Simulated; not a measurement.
Bands of EuAgP

```xyz
6
Lattice="4.3950 0.0000 0.0000 -2.1975 3.8062 0.0000 0.0000 0.0000 8.0570" Properties=species:S:1:pos:R:3 pbc="T T T"
Eu    0.0000    0.0000    0.0000
Eu    0.0000    0.0000    4.0285
Ag    0.0000    2.5375    6.0427
Ag    2.1975    1.2687    2.0143
P     0.0000    2.5375    2.0143
P     2.1975    1.2687    6.0427
```

Atom numbers follow the list: Eu1, Eu2, Ag3, Ag4, P5, P6.

The cell is COD entry 7209335, as deposited and not checked against the literature; nothing was relaxed.

Where the f shell is localised, expect the real compound to differ from this run without U.

The magnetic state is the one reached from the start moments; no search over orders was made, so it needn't be the ground state.

Spin–orbit coupling is left out, though it moves levels of the heavy atoms by tenths of an eV or more.

Theory: DFT, PBE, all-electron LAPW, scalar-relativistic.

Sampling and basis: a Γ-centred 7×7×4 k mesh, Fermi–Dirac smearing of 0.05 eV, basis error target 1 meV/atom, spin-polarised from start moments Eu1 7, Eu2 7 μB, ending with a cell moment of 14.00 μB.

Points in fractions of the reciprocal vectors of this cell: Γ (0, 0, 0), M (0.5, 0, 0), K (0.333, 0.333, 0), A (0, 0, 0.5), L (0.5, 0, 0.5), H (0.333, 0.333, 0.5). The path joins them by straight lines in the order Γ–M–K–Γ–A–L–H–A–L; legs that retrace an earlier one aren't tabulated. Energies are in eV from the Fermi level.

Question: List the spin-up levels at M between -8 and 4.5 eV.

Answer: -6.10, -5.80, -5.70, -5.65, -5.63, -5.51, -5.39, -5.35, -5.33, -5.05, -4.72, -4.16, -2.92, -2.22, -2.17, -2.05, -0.38, -0.36, -0.35 (×2), -0.35, -0.31 (×2), -0.29, -0.28 (×2), -0.27, -0.27, -0.26, -0.22, -0.13, -0.02, 2.51, 3.00, 3.23, 3.41, 3.51, 3.61, 4.26, 4.43.

Question: List the spin-up levels at L between -8 and 4.5 eV.

Answer: -5.88 (×2), -5.69 (×2), -5.65 (×2), -5.36 (×2), -5.18 (×2), -4.54 (×2), -2.59 (×2), -1.82 (×2), -0.39 (×2), -0.38 (×2), -0.34 (×2), -0.31 (×2), -0.30 (×2), -0.24 (×2), -0.22 (×2), 0.02 (×2), 1.71 (×2), 3.73 (×2), 3.73 (×2), 4.21 (×2).

Question: List the spin-down levels at H between -8 and 4.5 eV.

Answer: -5.86 (×2), -5.57 (×2), -5.53 (×2), -5.38 (×2), -4.79 (×2), -4.35 (×2), -3.55 (×2), -1.65 (×2), 0.81 (×2), 2.87 (×2), 3.56 (×2), 4.10 (×2), 4.20 (×2), 4.23 (×2), 4.38 (×2), 4.41 (×2).

Question: What is the band gap?

Answer: None at this level of theory (metallic, semimetallic, or a small gap that the functional closes).

The run behind this (6 atoms in its input) needed 2.3 min on 2 threads (processor not recorded). The program was a development build.
